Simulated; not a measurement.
NiS2 (Vaesite):

```xyz
12
Lattice="5.6873 0.0000 0.0000 0.0000 5.6873 0.0000 0.0000 0.0000 5.6873" Properties=species:S:1:pos:R:3 pbc="T T T"
Ni    0.0000    2.8436    2.8436
Ni    2.8436    2.8436    0.0000
Ni    2.8436    0.0000    2.8436
Ni    0.0000    0.0000    0.0000
S     2.2493    0.5943    5.0930
S     0.5943    5.0930    2.2493
S     5.0930    2.2493    0.5943
S     3.4380    3.4380    3.4380
S     3.4380    5.0930    0.5943
S     5.0930    0.5943    3.4380
S     0.5943    3.4380    5.0930
S     2.2493    2.2493    2.2493
```

Base run:

| Quantity | Value |
| --- | --- |
| Program | unnamed code |
| Functional | PBE |
| Potentials or basis | built-in PAW |
| Cutoff | 420 eV (not typed: the program's choice for these potentials) |
| k mesh | 4 × 4 × 4 |
| Occupations | fermi-dirac, width 0.05 eV |
| Spin | collinear spin, ferromagnetic start |
| Starting moments | [1.25, 1.25, 1.25, 1.25, 0.0, 0.0, 0.0, 0.0, 0.0, 0.0, 0.0, 0.0] μB |
| Fixed moment | 5 μB |

Its results: pressure -0.9 GPa; site moments Ni +0.88; S +0.11 μB; largest force 0.439 eV/Å.

Task: After a change of settings the same cell gave: pressure -1.5 GPa; site moments Ni +0.72; S +0.08 μB; largest force 0.386 eV/Å. Which change was it?
A. fixed moment from 5 μB to 6 μB; moments at the start from [1.25, 1.25, 1.25, 1.25, 0.0, 0.0, 0.0,  to [1.5, 1.5, 1.5, 1.5, 0.0, 0.0, 0.0, 0.0,
B. fixed moment from 5 μB to 8 μB; moments at the start from [1.25, 1.25, 1.25, 1.25, 0.0, 0.0, 0.0,  to [2.0, 2.0, 2.0, 2.0, 0.0, 0.0, 0.0, 0.0,
C. fixed moment from 5 μB to 4 μB; moments at the start from [1.25, 1.25, 1.25, 1.25, 0.0, 0.0, 0.0,  to [1.0, 1.0, 1.0, 1.0, 0.0, 0.0, 0.0, 0.0,
D. fixed moment from 5 μB to 2 μB; moments at the start from [1.25, 1.25, 1.25, 1.25, 0.0, 0.0, 0.0,  to [0.5, 0.5, 0.5, 0.5, 0.0, 0.0, 0.0, 0.0,

Result: C.

Caveats: the total moment is fixed, so each spin has its own Fermi level; the thresholds are loose for stress.

Run times: 7 timed runs behind this (PBE single point; inputs of 12 atoms) needed 7.3 to 9.5 s of wall time each (median 7.4 s), on 4 threads of Arm Neoverse V1. Launch command: `dft run input.yaml --threads 4 --pin off --max-ram 11264MiB --backend cpu --events-out ev --progress --plain --runs-dir out`. The hosts were shared, and the program was a development build.
